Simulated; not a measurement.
**Two self-consistent states of FeClO**

An SCF can end in more than one state. Here FeClO, a database structure at a slightly changed volume, is run from each state found earlier: which lies lowest, and what else changes?

Program: an electronic-structure code. Level of theory: DFT, PBE, with U_eff = 5.73 eV on Fe d, U_eff = 5.32 eV on O p, plane waves, PAW. These are calculated values, not measurements.

### Step 1. Geometry

The structure is orthorhombic, space group Pmmn (No. 59). Conventional cell: a = 3.290 Å, b = 3.738 Å, c = 7.925 Å, α = 90.00°, β = 90.00°, γ = 90.00°. Fe (site symmetry mm2) has 4 O at 1.87 to 2.18 Å and 2 Cl at 2.33 Å as nearest neighbours. O (site symmetry mm2) is surrounded by 4 Fe at 1.87 to 2.18 Å. Cl (site symmetry mm2) is surrounded by 2 Fe at 2.33 Å.

As a file:

```xyz
12
Lattice="3.7384 7.9253 0.0000 0.0000 7.9253 3.2898 3.7384 0.0000 3.2898" Properties=species:S:1:pos:R:3 pbc="T T T"
Fe    3.7384    8.6941    4.9346
Fe    3.7384    8.6941    1.6449
Fe    1.8692    7.1566    3.2898
Fe    5.6075    7.1566    3.2898
O     3.7384    7.2675    3.2898
O     3.7384   15.1928    3.2898
O     1.8692    0.6578    1.6449
O     5.6075    8.5831    4.9346
Cl    3.7384    2.4172    3.2898
Cl    3.7384   10.3425    3.2898
Cl    1.8692    5.5081    1.6449
Cl    5.6075   13.4334    4.9346
```

The states: A, Fe1 up, Fe2 up, Fe3 up, Fe4 up, O5 up, O6 up, O7 up, O8 up (collinear spin); B, Fe1 up, Fe2 down, Fe3 up, Fe4 down (collinear spin). Each run reads its own saved solution as saved_state.

### Step 2. Run from state A

Contents of input.yaml:

```yaml
crystal:
  lattice:
    - [3.73835733, 7.92531754, 0.0]
    - [0.0, 7.92531754, 3.28975445]
    - [3.73835733, 0.0, 3.28975445]
  atoms:
    - { symbol: Fe, position: [0.2985, 0.7985, 0.7015], spin: 4.0 }
    - { symbol: Fe, position: [0.7985, 0.2985, 0.2015], spin: 4.0 }
    - { symbol: Fe, position: [0.2015, 0.7015, 0.2985], spin: 4.0 }
    - { symbol: Fe, position: [0.7015, 0.2015, 0.7985], spin: 4.0 }
    - { symbol: O, position: [0.4585, 0.4585, 0.5415] }
    - { symbol: O, position: [0.9585, 0.9585, 0.0415] }
    - { symbol: O, position: [0.0415, 0.0415, 0.4585] }
    - { symbol: O, position: [0.5415, 0.5415, 0.9585] }
    - { symbol: Cl, position: [0.1525, 0.1525, 0.8475] }
    - { symbol: Cl, position: [0.6525, 0.6525, 0.3475] }
    - { symbol: Cl, position: [0.3475, 0.3475, 0.1525] }
    - { symbol: Cl, position: [0.8475, 0.8475, 0.6525] }
kpoints:
  mp_grid: { grid: [4, 4, 4], shift: [0, 0, 0] }
magnetization:
  spin_polarized: true
scf:
  occupations: { method: fermi_dirac, width: 0.1167 }
  lower_state_search: "off"
  max_iter: 200
hamiltonian:
  pseudopotentials: { kind: paw }
  xc: pbe
  hubbard:
    projectors: all-electron-ortho-atomic
    sites:
      - { species: Fe, l: d, u_eff: 5.73 }
      - { species: O, l: p, u_eff: 5.32 }
basis:
  ecutwfc: 420
  fft_grid_basis: typed
output:
  forces: true
  stress: true
  eigenvalues: true
  bader: true
  populations: true
  elf: true
  write_potential: true
  volumetric_format: npy
  dos:
    e_range: [-12, 8]
    de: 0.05
    projected: { site_lists: { Cl: [Cl], Fe: [Fe], O: [O] } }
checkpoint:
  read: saved_state
```

### Step 4. Run from state B

Contents of input.yaml:

```yaml
crystal:
  lattice:
    - [3.73835733, 7.92531754, 0.0]
    - [0.0, 7.92531754, 3.28975445]
    - [3.73835733, 0.0, 3.28975445]
  atoms:
    - { symbol: Fe, position: [0.2985, 0.7985, 0.7015], spin: 4.0 }
    - { symbol: Fe, position: [0.7985, 0.2985, 0.2015], spin: -4.0 }
    - { symbol: Fe, position: [0.2015, 0.7015, 0.2985], spin: 4.0 }
    - { symbol: Fe, position: [0.7015, 0.2015, 0.7985], spin: -4.0 }
    - { symbol: O, position: [0.4585, 0.4585, 0.5415], spin: 0.0 }
    - { symbol: O, position: [0.9585, 0.9585, 0.0415], spin: 0.0 }
    - { symbol: O, position: [0.0415, 0.0415, 0.4585], spin: 0.0 }
    - { symbol: O, position: [0.5415, 0.5415, 0.9585], spin: 0.0 }
    - { symbol: Cl, position: [0.1525, 0.1525, 0.8475], spin: 0.0 }
    - { symbol: Cl, position: [0.6525, 0.6525, 0.3475], spin: 0.0 }
    - { symbol: Cl, position: [0.3475, 0.3475, 0.1525], spin: 0.0 }
    - { symbol: Cl, position: [0.8475, 0.8475, 0.6525], spin: 0.0 }
kpoints:
  mp_grid: { grid: [4, 4, 4], shift: [0, 0, 0] }
  band_path:
    path:
      - [0.0, 0.0, 0.0]
      - [0.0, 0.5, 0.5]
      - [0.5, 0.5, 1.0]
      - [0.5, 0.0, 0.5]
      - [0.0, 0.0, 0.0]
      - [0.5, 0.5, 0.0]
      - [0.5, 1.0, 0.5]
      - [1.0, 1.0, 1.0]
      - [1.0, 0.5, 0.5]
      - [0.5, 0.5, 0.0]
      - [0.0, 0.5, 0.5]
    npoints: 6
magnetization:
  spin_polarized: true
scf:
  occupations: { method: fermi_dirac, width: 0.1167 }
  lower_state_search: "off"
  max_iter: 200
hamiltonian:
  pseudopotentials: { kind: paw }
  xc: pbe
  hubbard:
    projectors: all-electron-ortho-atomic
    sites:
      - { species: Fe, l: d, u_eff: 5.73 }
      - { species: O, l: p, u_eff: 5.32 }
basis:
  ecutwfc: 420
  fft_grid_basis: typed
output:
  forces: true
  stress: true
  eigenvalues: true
  bader: true
  populations: true
  elf: true
  write_potential: true
  volumetric_format: npy
  dos:
    e_range: [-12, 8]
    de: 0.05
    projected: { site_lists: { Cl: [Cl], Fe: [Fe], O: [O] } }
checkpoint:
  read: saved_state
```

(Steps that only read results are left out.)

**Question.** What will these runs give? Wanted: for each run, free energy; largest site moment; size of the net moment; gap; pressure; largest force.

**Answer**, as computed:

| state | free energy (meV/atom) | largest site moment (μB) | size of the net moment (μB/cell) | gap (eV) | pressure (GPa) | largest force (eV/Å) | SCF cycles |
| --- | --- | --- | --- | --- | --- | --- | --- |
| A | 14.5 | 3.86 | 20.00 | 1.83 | 13.0 | 1.81 | 9 |
| B | 0.0 | 3.84 | 0.00 | 2.33 | 12.1 | 1.83 | 9 |

What this shows: State B wins by 14.5 meV per atom over A. The atoms are far from rest (forces to 1.8 eV/Å), so order and character hold for this geometry alone. Gaps that take in a band path and gaps read on the mesh alone aren't sampled alike. At the same volume their pressures differ by 0.8 GPa. Every run converged, so convergence alone does not show that a state is the lowest.

Limits of this run: gaps of Fe, Co and Ni magnets can come out low on these datasets.

Cost: of two timed runs behind this (inputs of 12 atoms), the shorter took 77 s of wall time and the longer 2.1 min, on 2 threads (processor not recorded). The program was a development build.
